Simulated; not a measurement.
# TiSe2 (P-3m1): further runs

Runs on TiSe2. Level: PBE. Tasks: single point.

The COD entry that gives the cell may itself be a prediction, so a difference from it is no test against experiment.

Everything below comes from runs of the program. Logs are shortened: lines on timing, memory, paths and dates and some standing lists are left out, and cuts for length are marked.

## 1. Starting point

It takes space group P-3m1 (No. 164, trigonal). Conventional cell: a = 3.536 Å, b = 3.536 Å, c = 6.004 Å, α = 90.00°, β = 90.00°, γ = 120.00°. Around Se (site symmetry 3m) lie 3 Ti at 2.55 Å. Ti (site symmetry -3m) is surrounded by 6 Se at 2.55 Å.

## 2. Single point, PBE

Input file input.yaml:

```yaml
crystal:
  lattice:
    - [3.536, 0.0, 0.0]
    - [-1.768, 3.0622658278, 0.0]
    - [0.0, 0.0, 6.004]
  atoms:
    - { symbol: Se, position: [0.6666666667, 0.3333333333, 0.7448] }
    - { symbol: Se, position: [0.3333333333, 0.6666666667, 0.2552] }
    - { symbol: Ti, position: [0.0, 0.0, 0.0] }
hamiltonian:
  xc: pbe
  pseudopotentials: { kind: paw }
kpoints:
  mp_grid: { grid: [9, 9, 5] }
scf:
  occupations: { method: gaussian, width: 0.021 }
output:
  forces: true
  stress: true
  eigenvalues: true
```

Potentials or basis: built-in PAW.

On the command line:

```sh
$ dft run input.yaml --threads 2 --pin off --max-ram 5632MiB --backend cpu --events-out ev --progress --plain --runs-dir out
```

The log of the run:

```text
Warning: RAYON_NUM_THREADS=2 ignored (pool sized by the plan → 2); use --threads N
Engine: dft, x86_64-unknown-linux-gnu
Pseudopotentials: kind: paw
Pseudopotential: Se, paw, valence charge 16, recommended cutoff 420 eV (normal), Se.paw
Pseudopotential: Ti, paw, valence charge 12, recommended cutoff 420 eV (normal), Ti.paw
Functional definition: PBE
  parameter kappa = 0.804
  parameter beta = 0.06672455060314922
  exchange = pbe_x(kappa = kappa, mu = beta*pi^2/3)
  correlation = pbe_c(beta = beta)
Crystal: 3 atoms, lattice volume = 65.012 Å³
Basis set: ecut = 420 eV, 1287 PW (Γ), exchange–correlation on 48×48×90 points (8 copies of the dense FFT grid, shifted against one another)
Bands: 27, of which v1, the nominal top of the filled ones, is band 22 counted from 1 (21 counted from 0)
Symmetry: 12 space group operations
Space group: P-3m1 (ITA 164), of the structure as read, at distance tolerance 4.0e-5 Å
k-points: 50 of 405
Non-local potential: Se, projectors of the file, l = 0: 2, l = 1: 2, l = 2: 3, l = 3: 1
Non-local potential: Ti, projectors of the file, l = 0: 3, l = 1: 2, l = 2: 3, l = 3: 1
PAW form: soft (Blöchl's): semilocal exchange-correlation on the pseudo side does not see the compensation charge
PAW one-centre angular grid: Se, 590 points (default); XC on 64 Gauss nodes
PAW one-centre angular grid: Ti, 590 points (default); XC on 64 Gauss nodes
Initial density: superposition of atomic densities (neutral atoms: chi_scale 0, normalization atom), corrected by the library's trained network
Initial wavefunctions: pseudopotential atomic-orbital guess
Functional: x = pbe(κ = 0.804, μ = 0.2195149727645171), c = pbe(β = 0.06672455060314922)
SCF iter   1: F=—  HF=-13441.173473 eV  |F-HF|=—  |Δ(HF+E_count)|=         —  Δρ=2.24e-3  dr2=6.86e-3  ethr=1.77e-3  ⟨swp⟩=6.0  Hψ=5170  notcnv=0
preconditioner: auto → LDOS  [insulator: Δε(μ)=0.026 eV  Ē_g=7.184 eV  σ=0.021 eV  W_gap=0.59  n_scr=22 (ndim 8)  ℏωp=18.4 eV  f_vac=0.032  D(μ)=1.19/eV (n_scr^D=2)  ε∞_Penn≈7.6  β→1.0]
SCF iter   2: F=—  HF=-13441.175169 eV  |F-HF|=—  |Δ(HF+E_count)|=   1.70e-3  Δρ=2.99e-3  dr2=1.27e-2  ethr=1.56e-5  ⟨swp⟩=2.0  Hψ=2272  notcnv=0  defer=46
SCF iter   3: F=—  HF=-13441.173800 eV  |F-HF|=—  |Δ(HF+E_count)|=   1.37e-3  Δρ=4.11e-4  dr2=1.67e-4  ethr=1.56e-5  ⟨swp⟩=2.0  Hψ=1787  notcnv=0  defer=46
SCF iter   4: F=—  HF=-13441.173777 eV  |F-HF|=—  |Δ(HF+E_count)|=   2.32e-5  Δρ=5.39e-5  dr2=2.24e-6  ethr=3.80e-7  ⟨swp⟩=2.5  Hψ=2136  notcnv=0  defer=46
SCF iter   5: F=—  HF=-13441.173778 eV  |F-HF|=—  |Δ(HF+E_count)|=   7.31e-7  Δρ=2.13e-5  dr2=3.73e-7  ethr=5.09e-9  ⟨swp⟩=2.0  Hψ=2351  notcnv=0  defer=46
SCF iter   6: F=-13441.173778 eV  HF=-13441.173778 eV  |F-HF|=1.76e-8  |Δ(HF+E_count)|=   3.88e-8  Δρ=5.55e-6  dr2=2.38e-8  ethr=2.27e-10  ⟨swp⟩=6.9  Hψ=5598  notcnv=0
SCF 1 converged in 6 iterations: F = -13441.173778 eV  dr2 = 2.38e-8
SCF converged after 6 iterations
Free energy (F): -13441.173778 eV
Harris-Foulkes:  -13441.173778 eV  (|F-HF|=1.76e-8)
Internal energy: -13441.173508 eV  (E = F + TS)
E sigma→0 (E₀):  -13441.173643 eV
Entropy (-TS):   -0.000270 eV (-0.090 meV/atom)
Fermi energy:    9.693013 eV
--- Per-component energies (eV) ---
  E_band       = -922.438101
  E_kinetic    = 509.521673
  E_local      = -5777.841741  (includes V_loc(G=0)·N_el)
  E_nonlocal   = -1185.033559
  E_hartree    = 2790.820238
  E_xc         = -307.016555
  E_vxc        = -319.807301  (∫ρ·V_xc dr)
  E_paw        = -4868.975667  (= ΣΔE_a)
  E_vpaw       = 269.082766  (= ΣTr[D̂ρ^β])
  E_aug_tail   = -0.001079  (compensation charges beyond the density's cutoff)
  E_ewald      = -4602.646816
  E_smearing   = -0.000270  (= −TS)
  E_closure    = 0.000000  (closes the sum)
  Σ components = -13441.173778   (vs F -13441.173778, Δ=0.00e0)
--- Forces (eV/Å), atoms counted from 1 ---
  atom   1  Se    -0.00000000     0.00000000    -0.07267896
  atom   2  Se     0.00000000    -0.00000000     0.07267896
  atom   3  Ti     0.00000000     0.00000000     0.00000000
  max |Σ_I F_I| component: 1.39e-17 eV/Å
--- Stress (GPa, compression-positive) ---
        1.042860       0.000000      -0.000000
        0.000000       1.042860      -0.000000
       -0.000000      -0.000000       2.211075
  P = ⅓ Tr σ = 1.4323 GPa (14.323 kbar)
--- Band table (eV; the first three rows and the last of 50) ---
  k-point 0: bands = ["-47.9245", "-37.6412", "-37.6412", "-37.6410", "-37.6410", "-37.6330", "-37.6330", "-37.6323", "-37.6323", "-37.6281", "-37.6277", "-24.1542", "-24.1437", "-24.1437", "-4.3037", "-2.8734", "4.3086", "7.3448", "7.3448", "9.8375", "10.1215", "10.1215", "10.1294", "10.1294", "10.3130", "12.9762", "12.9762"]
  k-point 1: bands = ["-47.9245", "-37.6414", "-37.6414", "-37.6409", "-37.6409", "-37.6329", "-37.6329", "-37.6324", "-37.6324", "-37.6281", "-37.6277", "-24.1542", "-24.1437", "-24.1437", "-4.2095", "-3.0315", "4.6800", "7.3634", "7.3634", "8.8389", "10.0473", "10.0473", "10.1201", "10.1201", "10.7027", "13.0892", "13.0892"]
  k-point 2: bands = ["-47.9245", "-37.6415", "-37.6415", "-37.6408", "-37.6408", "-37.6328", "-37.6328", "-37.6325", "-37.6325", "-37.6280", "-37.6278", "-24.1542", "-24.1437", "-24.1437", "-3.9775", "-3.3612", "5.5922", "7.3948", "7.3948", "7.4487", "9.9293", "9.9293", "10.1095", "10.1095", "10.8689", "13.2694", "13.2694"]
  k-point 49: bands = ["-47.9165", "-37.6408", "-37.6403", "-37.6403", "-37.6395", "-37.6329", "-37.6329", "-37.6327", "-37.6324", "-37.6269", "-37.6269", "-24.2052", "-24.2052", "-24.1313", "-2.5447", "-2.5447", "5.4082", "5.4082", "5.7753", "6.6366", "7.5362", "7.5362", "10.7733", "10.9512", "10.9512", "12.9761", "12.9761"]
```

Run time: 7.1 s. Hardware: 2 threads of Intel Xeon at 2.50GHz (Skylake/Cascade Lake), shared host; peak memory 0.41 GiB.

What came out:

| Item | Value |
| --- | --- |
| Free energy | -13441.1738 eV |
| Pressure | 1.4 GPa |
| Largest force | 0.073 eV/Å |
| Band gap on the k mesh | none (metal or under the smearing width) |

Forces in eV/Å, atoms in the order of the input:
```
Se   0.000  0.000 -0.073
Se   0.000  0.000  0.073
Ti   0.000  0.000  0.000
```

Stress tensor (GPa, compression positive):
```
1.04 0.00 0.00
0.00 1.04 0.00
0.00 0.00 2.21
```

Caveat: this functional lacks dispersion, which binds the layers, so the pressure and a relaxed spacing across them are unreliable.

## 3. Single point, PBE

Edit input.yaml of step 2 so:

```diff
@@ -15,3 +15,3 @@
 scf:
-  occupations: { method: gaussian, width: 0.021 }
+  occupations: { method: gaussian, width: 0.022 }
 output:
```

Potentials or basis: built-in PAW.

On the command line:

```sh
$ dft run input.yaml --threads 2 --pin off --max-ram 5632MiB --backend cpu --events-out ev --progress --plain --runs-dir out
```

The log of the run:

```text
Warning: RAYON_NUM_THREADS=2 ignored (pool sized by the plan → 2); use --threads N
[... 9 set-up lines as earlier in the session ...]
Crystal: 3 atoms, lattice volume = 65.012 Å³
Basis set: ecut = 420 eV, 1287 PW (Γ), exchange–correlation on 48×48×90 points (8 copies of the dense FFT grid, shifted against one another)
Bands: 27, of which v1, the nominal top of the filled ones, is band 22 counted from 1 (21 counted from 0)
[... 2 set-up lines as earlier in the session ...]
k-points: 50 of 405
[... 8 set-up lines as earlier in the session ...]
SCF iter   1: F=—  HF=-13441.173486 eV  |F-HF|=—  |Δ(HF+E_count)|=         —  Δρ=2.24e-3  dr2=6.86e-3  ethr=1.77e-3  ⟨swp⟩=6.0  Hψ=5167  notcnv=0
preconditioner: auto → LDOS  [insulator: Δε(μ)=0.026 eV  Ē_g=7.184 eV  σ=0.022 eV  W_gap=0.57  n_scr=22 (ndim 8)  ℏωp=18.4 eV  f_vac=0.032  D(μ)=1.19/eV (n_scr^D=2)  ε∞_Penn≈7.6  β→1.0]
SCF iter   2: F=—  HF=-13441.175178 eV  |F-HF|=—  |Δ(HF+E_count)|=   1.69e-3  Δρ=2.98e-3  dr2=1.27e-2  ethr=1.56e-5  ⟨swp⟩=2.0  Hψ=2272  notcnv=0  defer=46
SCF iter   3: F=—  HF=-13441.173814 eV  |F-HF|=—  |Δ(HF+E_count)|=   1.36e-3  Δρ=4.13e-4  dr2=1.70e-4  ethr=1.56e-5  ⟨swp⟩=2.0  Hψ=1787  notcnv=0  defer=46
SCF iter   4: F=—  HF=-13441.173790 eV  |F-HF|=—  |Δ(HF+E_count)|=   2.41e-5  Δρ=5.24e-5  dr2=2.09e-6  ethr=3.87e-7  ⟨swp⟩=2.5  Hψ=2131  notcnv=0  defer=46
SCF iter   5: F=—  HF=-13441.173791 eV  |F-HF|=—  |Δ(HF+E_count)|=   1.20e-6  Δρ=2.12e-5  dr2=3.72e-7  ethr=4.75e-9  ⟨swp⟩=2.0  Hψ=2351  notcnv=0  defer=46
SCF iter   6: F=-13441.173791 eV  HF=-13441.173791 eV  |F-HF|=1.86e-8  |Δ(HF+E_count)|=   4.38e-8  Δρ=5.53e-6  dr2=2.38e-8  ethr=2.27e-10  ⟨swp⟩=6.9  Hψ=5591  notcnv=0
SCF 1 converged in 6 iterations: F = -13441.173791 eV  dr2 = 2.38e-8
SCF converged after 6 iterations
Free energy (F): -13441.173791 eV
Harris-Foulkes:  -13441.173791 eV  (|F-HF|=1.86e-8)
Internal energy: -13441.173497 eV  (E = F + TS)
E sigma→0 (E₀):  -13441.173644 eV
Entropy (-TS):   -0.000294 eV (-0.098 meV/atom)
Fermi energy:    9.692798 eV
--- Per-component energies (eV) ---
  E_band       = -922.438524
  E_kinetic    = 509.521583
  E_local      = -5777.841535  (includes V_loc(G=0)·N_el)
  E_nonlocal   = -1185.033604
  E_hartree    = 2790.820081
  E_xc         = -307.016494
  E_vxc        = -319.807227  (∫ρ·V_xc dr)
  E_paw        = -4868.975631  (= ΣΔE_a)
  E_vpaw       = 269.082650  (= ΣTr[D̂ρ^β])
  E_aug_tail   = -0.001079  (compensation charges beyond the density's cutoff)
  E_ewald      = -4602.646816
  E_smearing   = -0.000294  (= −TS)
  E_closure    = 0.000000  (closes the sum)
  Σ components = -13441.173791   (vs F -13441.173791, Δ=0.00e0)
--- Forces (eV/Å), atoms counted from 1 ---
  atom   1  Se    -0.00000000     0.00000000    -0.07261667
  atom   2  Se     0.00000000    -0.00000000     0.07261667
  atom   3  Ti    -0.00000000    -0.00000000     0.00000000
  max |Σ_I F_I| component: 2.31e-18 eV/Å
--- Stress (GPa, compression-positive) ---
        1.042871       0.000000      -0.000000
       -0.000000       1.042871      -0.000000
       -0.000000      -0.000000       2.210349
  P = ⅓ Tr σ = 1.4320 GPa (14.320 kbar)
--- Band table (eV; the first three rows and the last of 50) ---
  k-point 0: bands = ["-47.9245", "-37.6412", "-37.6412", "-37.6411", "-37.6411", "-37.6330", "-37.6330", "-37.6324", "-37.6324", "-37.6282", "-37.6277", "-24.1542", "-24.1437", "-24.1437", "-4.3037", "-2.8735", "4.3086", "7.3449", "7.3449", "9.8375", "10.1215", "10.1215", "10.1294", "10.1294", "10.3130", "12.9762", "12.9762"]
  k-point 1: bands = ["-47.9245", "-37.6414", "-37.6414", "-37.6409", "-37.6409", "-37.6329", "-37.6329", "-37.6324", "-37.6324", "-37.6281", "-37.6277", "-24.1542", "-24.1436", "-24.1436", "-4.2095", "-3.0315", "4.6800", "7.3635", "7.3635", "8.8389", "10.0473", "10.0473", "10.1201", "10.1201", "10.7026", "13.0892", "13.0892"]
  k-point 2: bands = ["-47.9245", "-37.6415", "-37.6415", "-37.6408", "-37.6408", "-37.6328", "-37.6328", "-37.6325", "-37.6325", "-37.6280", "-37.6278", "-24.1543", "-24.1436", "-24.1436", "-3.9775", "-3.3612", "5.5922", "7.3948", "7.3948", "7.4487", "9.9293", "9.9293", "10.1095", "10.1095", "10.8689", "13.2694", "13.2694"]
  k-point 49: bands = ["-47.9165", "-37.6409", "-37.6403", "-37.6403", "-37.6395", "-37.6329", "-37.6329", "-37.6328", "-37.6324", "-37.6269", "-37.6269", "-24.2052", "-24.2052", "-24.1313", "-2.5447", "-2.5447", "5.4082", "5.4082", "5.7753", "6.6366", "7.5362", "7.5362", "10.7733", "10.9513", "10.9513", "12.9761", "12.9761"]
```

Run time: 7.3 s. Hardware: 2 threads of Intel Xeon at 2.50GHz (Skylake/Cascade Lake), shared host; peak memory 0.41 GiB.

What came out:

| Quantity | Value |
| --- | --- |
| Free energy | -13441.1738 eV |
| Pressure | 1.4 GPa |
| Largest force | 0.073 eV/Å |
| Band gap on the k mesh | none (metal or under the smearing width) |

Forces on the atoms (eV/Å):
```
Se   0.000  0.000 -0.073
Se   0.000  0.000  0.073
Ti   0.000  0.000  0.000
```

Stress tensor (GPa, compression positive):
```
1.04 0.00 0.00
0.00 1.04 0.00
0.00 0.00 2.21
```

Caveat: this functional lacks dispersion, which binds the layers, so the pressure and a relaxed spacing across them are unreliable.
